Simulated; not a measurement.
Level of theory: DFT PBE, scalar-relativistic, plane waves, PAW. Settings: cutoff 420 eV, Γ-centred meshes spaced at most about 0.3 Å⁻¹, and about 0.25 Å⁻¹ or finer for metals (2π included), Gaussian smearing. No spin polarisation.

Each guess is relaxed in cell and atoms at zero pressure, on a coarse mesh first where it starts far from rest and then on a converged one. The steps can't lower the symmetry of the start, but it can rise. Energies are static (0 K, no zero-point motion).

This guess for Te4Pt3 isn't its lowest structure:

```cif
data_structure
_symmetry_space_group_name_H-M 'P 1'
_symmetry_Int_Tables_number 1
_cell_length_a 7.1575
_cell_length_b 7.1575
_cell_length_c 7.1575
_cell_angle_alpha 127.889
_cell_angle_beta 127.889
_cell_angle_gamma 76.805
_cell_volume 221.76
loop_
_atom_site_label
_atom_site_type_symbol
_atom_site_fract_x
_atom_site_fract_y
_atom_site_fract_z
_atom_site_occupancy
Te1 Te 0.77843 0.77843 0.55686 1
Te2 Te 0.22157 0.22157 0.44314 1
Te3 Te 0.77843 0.22157 0.00000 1
Te4 Te 0.22157 0.77843 0.00000 1
Pt1 Pt 0.76644 0.76644 0.00000 1
Pt2 Pt 0.23356 0.23356 0.00000 1
Pt3 Pt 0.50000 0.50000 0.00000 1
```

Question: Where does the relaxation end?

Answer: I4/mmm at 31.7 Å³/atom → I4/mmm at 29.8 Å³/atom. Conventional cell: a = 7.096 Å, c = 8.281 Å. Te is surrounded by 3 Pt at 2.70–2.74 Å and 2 Te at 3.22 Å; around Pt on a site of symmetry 4mm lie 1 Pt at 2.69 Å, 4 Te at 2.70 Å and 1 Pt at 2.91 Å; Pt on a site of symmetry 4/mmm is surrounded by 2 Pt at 2.69 Å and 4 Te at 2.74 Å.

Space group I4/mmm (No. 139). a = 7.096 Å, b = 7.096 Å, c = 8.281 Å, α = 90.00°, β = 90.00°, γ = 90.00°
```tsv
atom	site	symmetry	x	y	z
Te	8h	m.2m	0.2732	0.2732	0.5000
Pt	4e	4mm	0.0000	0.0000	0.8243
Pt	2b	4/mmm	0.0000	0.0000	0.5000
```

Question: Compare it with the lowest Te4Pt3 structure at this level.

Answer: It lies 0.55 eV/atom above the lowest of the 4 forms computed, a structure that the Crystallography Open Database (COD) lists. Space group R-3m (No. 166), trigonal, a = 4.043 Å, c = 36.589 Å. Te on its first site is surrounded by 3 Pt at 2.63 Å; around Te on its second site lie 3 Pt at 2.71 Å; Pt on a site of symmetry 3m is surrounded by 3 Te at 2.63 Å and 3 Pt at 2.76 Å; Pt on a site of symmetry -3m is surrounded by 6 Te at 2.71 Å. That form has 24.7 Å³/atom and no gap on its mesh, nor has the guess's end. Counting Te atoms around Pt (those within 1.25 times the shortest such distance or 1.15 times the sum of covalent radii; a slash parts the counts of unlike sites), the guess's end has Pt 4 and the lowest form has Pt 3/6.

Weakly bound directions are ill-defined at this level, which has no dispersion term (R-3m), and this can change margins and order among such cells. Spin–orbit coupling, which can matter for Pt and Te, is left out. Some types were kept out of the candidates beforehand, so the set may lack a known form.
